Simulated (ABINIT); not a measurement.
Runs of ABINIT 10.8.3 (patched build) on TiAu. It takes space group Pm-3m (No. 221, cubic). The conventional cell has a = 3.254 Å, b = 3.254 Å, c = 3.254 Å, α = 90.00°, β = 90.00°, γ = 90.00°. Around Au (site symmetry m-3m) lie 8 Ti at 2.82 Å. Ti (site symmetry m-3m) is surrounded by 8 Au at 2.82 Å. Measurements of this composition are mostly on another form, of space group No. 51.

```csv
task,potentials or basis,k mesh,cutoff (eV),smearing,bands in the sums,broadening (eV),scissor shift (eV),tensor components,fine-grid cutoff,gap on the mesh (eV),pressure (GPa)
optical spectrum,PseudoDojo NC SR PBEsol v0.4.1 standard,"12 × 12 × 12, shifted",1034,fermi-dirac 0.136 eV,24,0.05,0,[11],-,-,-4.7
single point,"unnamed-code PAW PBE default generated set, frozen core",6 × 6 × 6,381,fermi-dirac 0.05 eV,-,-,-,-,761.919 eV,none,(a)
single point,PseudoDojo NC SR PBEsol v0.4.1 standard,6 × 6 × 6,1034,fermi-dirac 0.05 eV,-,-,-,-,-,none,-5.0
phonons,"unnamed-code PAW PBE default generated set, frozen core",10 × 10 × 10,381,methfessel-paxton 0.1 eV,-,-,-,-,761.919 eV,none,-5.4
```

Alike in all rows: level PBEsol; no spin polarisation; cell as given.

Question: Fill in the values left out.

Answer: (a) -5.1.

Caveats: the PAW data sets were made with another functional, which shifts forces and pressure a little (some runs); the intraband (Drude) term is left out (some runs); spectra need much finer meshes, so this one isn't converged (some runs); independent-particle spectra lack excitons (some runs); the cell is more than 3 GPa from zero pressure, which shifts response properties (some runs).

A k mesh can miss the band edges, and the runs leave out spin-orbit coupling on Au.

A gap of «none» marks a metal or a gap under the smearing width.

Timing: 4 timed runs behind this took 39 s to 16 min of wall time each, on one thread of AMD EPYC 7R43 (Zen 3) or Intel Xeon at 2.5 GHz (Skylake/Cascade Lake). Among them: PBEsol single point (2 runs, 2 atoms), 39 s to 1.8 min each; PBEsol phonon run, 16 min. Each time covers all that its run computed. The hosts were shared with other jobs.
